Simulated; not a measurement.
**Nb₂N: how the energy converges with the cutoff**

Nb₂N, P1, a = 5.376 Å, b = 5.339 Å, c = 5.049 Å, α, β, γ = 90.1°, 90.1°, 121.9°. The program: PBE, PAW, cutoff varied, Γ-centred 6×6×6 mesh on 9 atoms, Gaussian smearing 0.10 eV; no spin polarisation. Single points at one geometry with displaced atoms, the cutoff alone changed; ΔE is the energy at zero smearing over the run at 600 eV. The runs up to 350 eV lie under the cutoff recommended for these PAW datasets.

| cutoff (eV) | ΔE (meV/atom) |
| --- | --- |
| 200 | 2477.30 |
| 250 | 575.99 |
| 300 | 118.64 |
| 350 | ? |
| 420 | 1.95 |

Assume ΔE falls exponentially with the cutoff, fit y = ln ΔE against x, the cutoff in eV, to the other rows, and predict the missing value.

y = 7.815, 6.356, 4.776, 0.668. Means x = 292.5, y = 4.9037; Σ(Δx)² = 26675, ΣΔxΔy = -872.0; the slope is their ratio. y = 14.47 − 0.03269 x, a factor of ten per 70 eV. At 350 eV this gives ΔE = 20.67 meV/atom. The run gave 21.89, a ratio of 0.94. Between neighbouring rows the decay runs from a factor of ten per 67 eV to one per 79 eV, so one exponential is only a rough guide.

Cost: 6 runs of about 9.2 core-minutes in all, on Intel Xeon Processor @ 2.50GHz (Skylake/Cascade Lake) (shared hosts).